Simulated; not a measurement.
# MnI2: the cost of one run

Program: an electronic-structure code. Level of theory: DFT LDA, with the methods named in each step. These are calculated values, not measurements.

The COD entry's cell or inner coordinates are ideal or old and differ from later refinements, so a difference from it is no clean test against experiment.

1 further run of the same task is left out (it didn't finish).

## Step 1: The system as given

The structure is trigonal, space group P-3m1 (No. 164). The conventional cell has a = 4.160 Å, b = 4.160 Å, c = 6.820 Å, α = 90.00°, β = 90.00°, γ = 120.00°. Mn (site symmetry -3m) has 6 I at 2.95 Å as nearest neighbours. Around I (site symmetry 3m) lie 3 Mn at 2.95 Å.

Coordinates:

```
Mn I
1.0
     4.16000    0.00000    0.00000
    -2.08000    3.60267    0.00000
     0.00000    0.00000    6.82000
Mn I
1 2
Direct
  0.00000 0.00000 0.00000
  0.33333 0.66667 0.25000
  0.66667 0.33333 0.75000
```

Atoms are numbered in the order of the input: Mn1, I2, I3.

## Step 2: Free moments, LAPW

The input, input.yaml:

```yaml
crystal:
  lattice:
    - [4.16, 0.0, 0.0]
    - [-2.08, 3.6026656797, 0.0]
    - [0.0, 0.0, 6.82]
  atoms:
    - { symbol: Mn, position: [0.0, 0.0, 0.0], spin: 4.0 }
    - { symbol: I, position: [0.3333333333, 0.6666666667, 0.25] }
    - { symbol: I, position: [0.6666666667, 0.3333333333, 0.75] }
magnetization:
  spin_polarized: true
kpoints:
  mp_grid: { grid: [9, 9, 5] }
scf:
  occupations: { method: fermi_dirac, width: 0.05 }
  lower_state_search: "off"
hamiltonian:
  xc: lda
  pseudopotentials: { kind: all_electron, lapw: { basis_error: 0.001 } }
output:
  forces: true
  stress: true
  eigenvalues: false
  populations: true
```

Command:

```console
dft run input.yaml --threads 2 --pin off --max-ram 6144MiB --backend cpu --events-out ev --progress --plain --runs-dir out
```

What time and memory should one allow on 2 threads of Intel Xeon Platinum 8259CL at 2.50GHz (Skylake/Cascade Lake), shared host?

About 36 s, with a peak of 0.73 GiB.
